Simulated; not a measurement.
LaH3: pressure and energy above given cell against volume ratio

All results are calculated. Plane-wave density functional theory, PAW datasets, Gaussian smearing 0.05 eV: equation of state, the given zero-pressure cell scaled in volume with shape and atoms relaxed.

The cell before it is scaled or strained (space group I4/mmm, No. 139):
```
cell vectors (Å)
  -1.9341     1.9341     2.7512
   1.9341    -1.9341     2.7512
   1.9341     1.9341    -2.7512
atoms (fractions of the cell vectors)
H   0.75000  0.25000  0.50000
H   0.25000  0.75000  0.50000
H   0.50000  0.50000  0.00000
La  0.00000  0.00000  0.00000
```

Settings of every row: functional PBE; exact exchange fraction 0; fraction rule fixed; exchange screening 0 Å⁻¹; dispersion D4; spin treatment none; moment partition spheres; spin axis none; wave cutoff 420 eV; k mesh 8x8x8.

Atom hubbard u: 0 on all atoms.

Limits: no spin-orbit coupling, which matters for these elements; the cell comes from a prototype or a list of computed structures and needn't be the stable phase.

```
row  volume ratio  V (Å³/atom)  pressure (GPa)  energy above given cell (meV per atom)
  1          0.96         9.88            3.61                                     4.5
  2          0.98       10.086               ?                                       ?
  3             1       10.292               0                                       0
  4          1.02       10.498           -1.56                                    1.02
  5          1.04       10.704           -2.95                                    3.93
```

Question: what pressure and energy above given cell should row 2 give?

Worked fit of pressure. Take u = (V_r/V)^(2/3) − 1 with V_r = 10.395 Å³ an atom, which is twice the finite (Eulerian) strain; such expansions in the strain, on which the Birch-Murnaghan equation of state is built, carry the rest volume and the bulk modulus. The shown rows have u = 0.03446, 0.00666, -0.00655, -0.01934. Least squares give pressure = −0.799 + 117.31 × u + 309.3 × u² GPa; a straight line predicts inner rows, each left out in turn, worse (root mean square 0.14 against 0.012 GPa). The rows lie off it by 0.00, 0.00, -0.01, 0.00. The pressure vanishes at u = 0.0067, or V = 10.29 Å³ an atom, and there the bulk modulus with shape and atoms relaxed is B = −V dP/dV = (2/3)(1 + u) dP/du = 81.5 GPa. The withheld row has u = 0.02032, so the fit gives −0.799 + 117.31 × (0.02032) + 309.3 × (0.02032)² = 1.71 GPa.

The calculation gave 1.72 GPa. The fit lies 0.01 GPa (0.15 % of the column's range) below it, one unit of the last digit.

Worked fit of energy above given cell. Take u = (V_r/V)^(2/3) − 1 with V_r = 10.395 Å³ an atom, which is twice the finite (Eulerian) strain; such expansions in the strain, on which the Birch-Murnaghan equation of state is built, carry the rest volume and the bulk modulus. The shown rows have u = 0.03446, 0.00666, -0.00655, -0.01934. Least squares give energy above given cell = 0.26 − 77.37 × u + 5815.3 × u² meV per atom; a straight line predicts inner rows, each left out in turn, worse (root mean square 2.6 against 0.0076 meV per atom). All shown rows lie on it to the printed digit. Its lowest point lies at u = 0.0067, or V = 10.29 Å³ an atom, and the curvature there gives the bulk modulus with shape and atoms relaxed, B = (4/9)(1 + u)² E″(u)/V = 81.5 GPa. The withheld row has u = 0.02032, so the fit gives 0.26 − 77.37 × (0.02032) + 5815.3 × (0.02032)² = 1.09 meV per atom.

The calculation gave 1.09 meV per atom. The fit meets it to the printed digit.

Timing: 5 of the runs behind this (inputs of 4 atoms) took 1.8 s of wall time each, on 4 threads of Arm Neoverse V1. Launch command: `dft run input.yaml --threads 4 --pin off --max-ram 6144MiB --backend cpu --events-out ev --progress --plain --runs-dir out`. The hosts were shared with other jobs. The program was a development build.
